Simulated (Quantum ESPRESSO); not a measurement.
A calculation with Quantum ESPRESSO 7.5 of CaMn2P2 (native input, structure typed inline):

Contents of pw.in:

```
&CONTROL
  calculation = 'scf'
  prefix = 'pwscf'
  outdir = './tmp'
  pseudo_dir = './pseudo'
  tprnfor = .true.
  tstress = .true.
  disk_io = 'low'
/
&SYSTEM
  ibrav = 0
  nat = 5
  ntyp = 3
  ecutwfc = 65
  ecutrho = 780
  nbnd = 37
  occupations = 'smearing'
  smearing = 'fd'
  degauss = 0.00367493
  nspin = 2
  starting_magnetization(1) = 0.2667
  starting_magnetization(2) = 0
  starting_magnetization(3) = 0
/
&ELECTRONS
  conv_thr = 1d-09
  electron_maxstep = 120
  mixing_beta = 0.3
/
ATOMIC_SPECIES
Mn    54.9380 mn_pbe_v1.5.uspp.F.UPF
Ca    40.0780 Ca_pbe_v1.uspp.F.UPF
P     30.9738 P.pbe-n-rrkjus_psl.1.0.0.UPF
CELL_PARAMETERS angstrom
   3.7945547274    0.0000000000    0.0000000000
  -1.8972773637    3.2861807900    0.0000000000
   0.0000000000    0.0000000000    6.7817440000
ATOMIC_POSITIONS crystal
Mn     0.6666666667    0.3333333333    0.3833500000
Mn     0.3333333333    0.6666666667    0.6166500000
Ca     0.0000000000    0.0000000000    0.0000000000
P      0.3333333333    0.6666666667    0.2819950000
P      0.6666666667    0.3333333333    0.7180050000
K_POINTS automatic
8 8 4 0 0 0
```

File pp_density.in:

```
&INPUTPP
  prefix = 'pwscf'
  outdir = './tmp'
  filplot = 'density.dat'
  plot_num = 0
/
&PLOT
  nfile = 1
  filepp(1) = 'density.dat'
  iflag = 3
  output_format = 6
  fileout = 'density.cube'
/
```

The input pp_potential.in:

```
&INPUTPP
  prefix = 'pwscf'
  outdir = './tmp'
  filplot = 'potential.dat'
  plot_num = 11
/
&PLOT
  nfile = 1
  filepp(1) = 'potential.dat'
  iflag = 3
  output_format = 6
  fileout = 'potential.cube'
/
```

The input pp_spin.in:

```
&INPUTPP
  prefix = 'pwscf'
  outdir = './tmp'
  filplot = 'spin.dat'
  plot_num = 6
/
&PLOT
  nfile = 1
  filepp(1) = 'spin.dat'
  iflag = 3
  output_format = 6
  fileout = 'spin.cube'
/
```

Potentials or basis: SSSP 1.3 efficiency PBE.

Launch:

```console
$ OMP_NUM_THREADS=1 mpirun -n 2 pw.x -nk 2 -in pw.in > pw.out
$ OMP_NUM_THREADS=1 mpirun -n 1 pp.x -in pp_density.in > pp_density.out
$ OMP_NUM_THREADS=1 mpirun -n 1 pp.x -in pp_potential.in > pp_potential.out
$ OMP_NUM_THREADS=1 mpirun -n 1 pp.x -in pp_spin.in > pp_spin.out
```

The cell is a database's computed one.

Write the same calculation in another form: ASE script, structure typed inline.

As run:

File run.py:

```python
import numpy as np
from ase.calculators.espresso import Espresso, EspressoProfile
from ase import Atoms

atoms = Atoms(['Mn', 'Mn', 'Ca', 'P', 'P'],
              cell=[[3.7945547274, 0.0, 0.0], [-1.8972773637, 3.28618079, 0.0], [0.0, 0.0, 6.781744]],
              scaled_positions=[[0.6666666667, 0.3333333333, 0.38335], [0.3333333333, 0.6666666667, 0.61665], [0.0, 0.0, 0.0], [0.3333333333, 0.6666666667, 0.281995], [0.6666666667, 0.3333333333, 0.718005]],
              pbc=True)
atoms.set_initial_magnetic_moments([4.0, 4.0, 0.0, 0.0, 0.0])

input_data = {
    'control': {'calculation': 'scf', 'prefix': 'pwscf', 'outdir': './tmp', 'tprnfor': True, 'tstress': True, 'disk_io': 'nowf'},
    'system': {'ecutwfc': 65.0, 'ecutrho': 780.0, 'nbnd': 37, 'occupations': 'smearing', 'smearing': 'fd', 'degauss': 0.00367493, 'nspin': 2},
    'electrons': {'conv_thr': 1e-09, 'electron_maxstep': 120, 'mixing_beta': 0.3},
}
pseudopotentials = {'P': 'P.pbe-n-rrkjus_psl.1.0.0.UPF', 'Ca': 'Ca_pbe_v1.uspp.F.UPF', 'Mn': 'mn_pbe_v1.5.uspp.F.UPF'}
profile = EspressoProfile(command='mpirun -n 2 pw.x -nk 2', pseudo_dir='pseudo')
dft = Espresso(profile=profile, input_data=input_data, pseudopotentials=pseudopotentials, kpts=(8, 8, 4), koffset=(0, 0, 0))
atoms.calc = dft

print(f'energy {atoms.get_potential_energy():.8f} eV')
print('forces (eV/A)')
print(np.round(atoms.get_forces(), 6))
print('stress (eV/A^3, Voigt)')
print(np.round(atoms.get_stress(), 8))
print(f'Fermi level {dft.get_fermi_level():.4f} eV')
```

Potentials or basis: SSSP 1.3 efficiency PBE.

The run is started by

```sh
$ OMP_NUM_THREADS=1 python run.py
```

Both were run:

|  | native input, structure typed inline | ASE script, structure typed inline |
| --- | --- | --- |
| Pressure | -0.2 GPa | -0.2 GPa |
| Largest force | 0.031 eV/Å | 0.031 eV/Å |
| Band gap on the k mesh | none (metal or under the smearing width) | none (metal or under the smearing width) |
| Net moment | 3.95 μB per cell | 3.95 μB per cell |
| Absolute moment | 4.48 μB per cell | 4.48 μB per cell |
| Site moments | Mn +1.90; Ca -0.00; P -0.08 μB | Mn +1.90; Ca -0.00; P -0.08 μB |
| Valence electrons inside the program's atomic spheres | Mn 12.85; Ca 8.36; P 2.69 | Mn 12.85; Ca 8.36; P 2.69 |

Keys that steer only the numerical path or the files written may differ.

Caveat: only a ferromagnetic start was run, and an antiferromagnetic order may lie lower in energy.

Of two timed runs behind this (PBE single point; inputs of 5 atoms), the shorter took 4.3 min of wall time and the longer 4.5 min, on 2 MPI ranks of Arm Neoverse V1. The hosts were shared, so the times are rough.
